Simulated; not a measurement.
**How long does this run take?**

```yaml
crystal:
  lattice:
    - [3.451218, -3.888532, 0.0]
    - [3.451218, 3.888532, 0.0]
    - [-3.261616, 0.0, 6.888994]
  atoms:
    - { symbol: Zn, position: [0.0, 0.5, 0.5] }
    - { symbol: Zn, position: [0.5, 0.0, 0.0] }
    - { symbol: H, position: [0.37054, 0.454036, 0.795956] }
    - { symbol: H, position: [0.545964, 0.62946, 0.704044] }
    - { symbol: H, position: [0.62946, 0.545964, 0.204044] }
    - { symbol: H, position: [0.454036, 0.37054, 0.295956] }
    - { symbol: S, position: [0.905589, 0.094411, 0.75] }
    - { symbol: S, position: [0.094411, 0.905589, 0.25] }
    - { symbol: O, position: [0.773594, 0.182362, 0.899084] }
    - { symbol: O, position: [0.817638, 0.226406, 0.600916] }
    - { symbol: O, position: [0.226406, 0.817638, 0.100916] }
    - { symbol: O, position: [0.182362, 0.773594, 0.399084] }
    - { symbol: O, position: [0.821975, 0.787532, 0.658381] }
    - { symbol: O, position: [0.212468, 0.178025, 0.841619] }
    - { symbol: O, position: [0.178025, 0.212468, 0.341619] }
    - { symbol: O, position: [0.787532, 0.821975, 0.158381] }
    - { symbol: O, position: [0.384203, 0.615797, 0.75] }
    - { symbol: O, position: [0.615797, 0.384203, 0.25] }
kpoints:
  mp_grid: { grid: [5, 5, 4] }
scf:
  occupations: { method: fermi_dirac, width: 0.02 }
hamiltonian:
  xc: r2scan
  pseudopotentials: { kind: paw }
output:
  forces: true
  stress: true
  populations: true
  efg:
    quadrupole_moments_barn: { Zn: 0.122, H: 0.00285783, S: -0.0694, O: -0.02558 }
    contact_densities: true
```

```sh
dft run input.yaml --threads 1 --pin off --max-ram 2560MiB --backend cpu --events-out ev --progress --plain --runs-dir out
```

It runs on 1 thread of Arm Neoverse V1 (aarch64; 8 cores open to the job, memory cap 2.5 GiB, no GPU), a shared host with a load of 0.6 a core.

(1) Estimate the wall time and the peak memory.

Results:

(1) About 77 s of wall time (77 s of CPU time) and 1 GiB. The run holds 100 valence electrons in 68 bands, about 4697 plane waves a k-point and 33 irreducible k-points, and took 9 SCF iterations. Times on a shared host vary by tens of per cent.
